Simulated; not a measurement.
MgTeH12O9: field gradients at two levels of theory

Cell: a Materials Project structure (computed, not necessarily an observed phase), taken as it stands.

Space group R3:H (No. 146); a = 9.0475, c = 9.0344 Å, γ = 120.00°.

```
site  Wyckoff  site symmetry       x       y       z
  Mg       3a             3.  0.0000  0.0000  0.9935
  Te       3a             3.  0.0000  0.0000  0.4617
  H3       9b              1  0.6432  0.7161  0.5425
  H6       9b              1  0.1851  0.0220  0.7420
  H9       9b              1  0.3735  0.2363  0.4991
 H12       9b              1  0.4767  0.4430  0.4858
 O15       9b              1  0.5180  0.6581  0.5169
 O18       9b              1  0.4788  0.3379  0.4583
 O21       9b              1  0.2052  0.0585  0.5643
```

One atom of each set is listed; the run and its k-mesh use a cell of 23 atoms with edges of 6.03, 6.03, 6.03 Å.

First run. All values are calculated (DFT, PBE, plane waves and PAW, scalar-relativistic, 420 eV cutoff, Γ-centred 4×4×4 k-points, Fermi–Dirac smearing 0.02 eV), not measured.

| site | V_zz (10²¹ V/m²) | η |
| --- | --- | --- |
| Mg | -0.13 | 0.00 |
| Te | -41.4 | 0.00 |
| H3 | 2.63 | 0.13 |
| H6 | 2.42 | 0.15 |
| H9 | 2.67 | 0.15 |
| H12 | 3.19 | 0.13 |
| O15 | -11.04 | 0.77 |
| O18 | -13.47 | 0.72 |
| O21 | 10.16 | 0.10 |

Second run. The same atoms and settings, except that spin–orbit coupling is included (fully relativistic PAW files).

**Question.** Given the first result, estimate the second.

**Answer.** 

```
site    V_zz     η  change of V_zz
  Mg   -0.13  0.00            0.00
  Te   -41.6  0.00           -0.22
  H3    2.63  0.13            0.00
  H6    2.42  0.15            0.00
  H9    2.67  0.15            0.00
 H12    3.19  0.13            0.00
 O15  -11.04  0.77            0.00
 O18  -13.47  0.72            0.00
 O21   10.24  0.10           +0.08
```

The largest change of V_zz is on Te, from -41.4 to -41.6. In per cent, |V_zz| changes by +1 on Te, 0 on H, 0 to +1 on O (all sites that start above 0.5).

The lattice is static: at room temperature water may turn and average the couplings of its hydrogen.

Of two timed runs behind this (inputs of 23 atoms), the shorter needed 32 s of wall time and the longer 3.9 min, on one thread of Arm Neoverse V2. Launch command: `dft run input.yaml --threads 1 --pin off --max-ram 2560MiB --backend cpu --events-out ev --progress --plain --runs-dir out`. The hosts were shared with other jobs. The program was a development build.
